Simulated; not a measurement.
Predict the output of the script below (the DFT code, driven from Python).

`edit_cucl.py`
```python
import warnings

import dft as az
from ase import Atoms

ECUT = 550
SMEARING = "Fixed"
FUNCTIONAL = "lda"
KSPACING = 0.4

warnings.simplefilter("ignore", az.DeckWarning)

atoms = Atoms(
    ["Cu", "Cl"],
    scaled_positions=[
        (0.987294, 0.987294, 0.987294),
        (0.245706, 0.245706, 0.245706),
    ],
    cell=[
        (1.917159, 1.106872, 3.06856),
        (-1.917159, 1.106872, 3.06856),
        (0.0, -2.213745, 3.06856),
    ],
    pbc=True,
)
crystal = az.Crystal.from_ase(atoms)

calc = crystal.calculation()
calc = calc.basis(ECUT)
calc = calc.pseudopotentials("paw").occupations(SMEARING)
calc = calc.functional(FUNCTIONAL).kpoints(spacing=KSPACING)
calc = calc.band_table()
typed = calc.input()
rows = []
for value in [2, 6, 12]:
    edited = typed.set(az.key.scf.n_extra_bands, value)
    report = az.Session.from_dict(edited).plan().execute().report
    rows.append((value, report["free_energy_ev"], report["n_iterations"], len(report["eigenvalues_ev"][0]) if "eigenvalues_ev" in report else 0))
print("   extra bands            F eV      iterations    bands listed")
for row in rows:
    print(f"{str(row[0]):>14s}  {row[1]:14.5f}  {row[2]:14d}  {row[3]:14d}")
```

```console
$ python edit_cucl.py
   extra bands            F eV      iterations    bands listed
             2     -7600.49082               7              15
             6     -7600.49082               7              19
            12     -7600.49082               7              25
```

Notes:
- Absolute energies stand on the zero of these potentials, so only differences at equal settings mean something. A total without «per atom» is that of the cell as typed.
- No spin polarisation was allowed.
- Without a Hubbard U or exact exchange, semilocal functionals often make such 3d compounds metallic or too weakly gapped.
- The structure comes from a database of computed cells and needn't be a stable or known phase.
- Hardware and time: 8.7 s on 1 thread of Arm Neoverse V2, with other jobs on the host, peak memory 0.4 GiB.
